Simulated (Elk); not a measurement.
An Elk run on NdAl with settings drawn from a wide range, so not all are converged; totals and levels move with the basis, and no second program has checked them. Theory: DFT, LDA (Perdew-Zunger), all-electron APW+lo, Dirac cores, scalar-relativistic bands in Elk 11.2.3 with local patches. Elk's input is in atomic units.

Command: `OMP_NUM_THREADS=1 elk` The run took 0.03 s on 1 thread of Arm Neoverse N1 (shared host), peak memory 0.04 GiB.

```
tasks
  0
  110
  115
  15
  10

xctype
  2

rgkmax
  9

gmaxvr
  12

lmaxapw
  8

lmaxo
  7

lmaxi
  4

nrmtscf
  2.5

nempty
  6

epspot
  1e-07

epsengy
  0.0001

maxscl
  60

swidth
  0.002

stype
  3

lradstp
  2

mixtype
  1

hmaxvr
  4

nxlo
  2

reducebf
  0.5

spinpol
  .true.

tforce
  .false.

autolinengy
  .true.

sppath
  './'

avec
  7.09535979498 0.00000000000 0.00000000000
  0.00000000000 7.09535979498 0.00000000000
  0.00000000000 0.00000000000 7.09535979498

atoms
  2
  'Nd.in'
  1
  0.500000000000 0.500000000000 0.500000000000   0.000 0.000 -0.500
  'Al.in'
  1
  0.000000000000 0.000000000000 0.000000000000   0.000 0.000 0.000

ngridk
  9 9 9

wplot
  120 100 1
  -0.55 0.3
```

Muffin-tin radii in the species files: Al 2.20, Nd 2.80 bohr.

The cell comes from COD entry 9008801, which wasn't checked; take it as a given geometry. The listed cell was then made from it by scaling, straining or moving an atom.

Problem. What does the run give?

Solution. It refused before any iteration.
```
Error(init0): requested spin-polarised run with spin-unpolarised
 exchange-correlation functional
```
